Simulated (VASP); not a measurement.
# CsH: single point with PBE

CsH:

```
Cs H
1.0
     3.63265    0.00000    0.00000
     0.00000    3.63265    0.00000
     0.00000    0.00000    3.63265
Cs H
1 1
Direct
  0.00000 0.00000 0.00000
  0.50000 0.50000 0.50000
```

The cell comes from a database or a generator and needn't be the stable form of this composition.

The cell isn't the ideal one: Na replaced by Cs, lengths x 1.238, strained and moved within the space group.

- Program: VASP 6.6.1
- Task: single point
- Functional: PBE
- Potentials or basis: VASP PAW PBE potentials, release 64 (Cs_sv, H)
- Cutoff: 520 eV
- k mesh: 6 × 6 × 6
- Occupations: gaussian, width 0.02 eV
- Spin: no spin polarisation

```yaml
Pressure: 3.2 GPa
Band_gap_on_the_k_mesh: 2.64 eV, direct
```

Levels at points of the mesh, in eV from the valence-band top:
```csv
k point,band 3,band 4,band 5,band 6,band 7,band 8
"(0.00, 0.00, 0.00)",-7.49,-7.49,-2.04,3.36,3.36,8.45
"(0.50, 0.00, 0.00)",-7.26,-7.26,-0.03,3.01,4.27,6.48
"(0.50, 0.50, 0.00)",-9.16,-7.05,-1.52,4.84,6.93,7.57
"(0.50, 0.50, 0.50)",-8.83,-8.83,0.00,2.64,2.64,2.64
```

It took 6.5 s on 1 thread of AMD EPYC 9R45 (Zen 5) (shared host), peak memory 0.11 GiB.

Caveat: spin-orbit coupling is left out, which moves the levels of the heavy elements. A k mesh can miss the band edges.
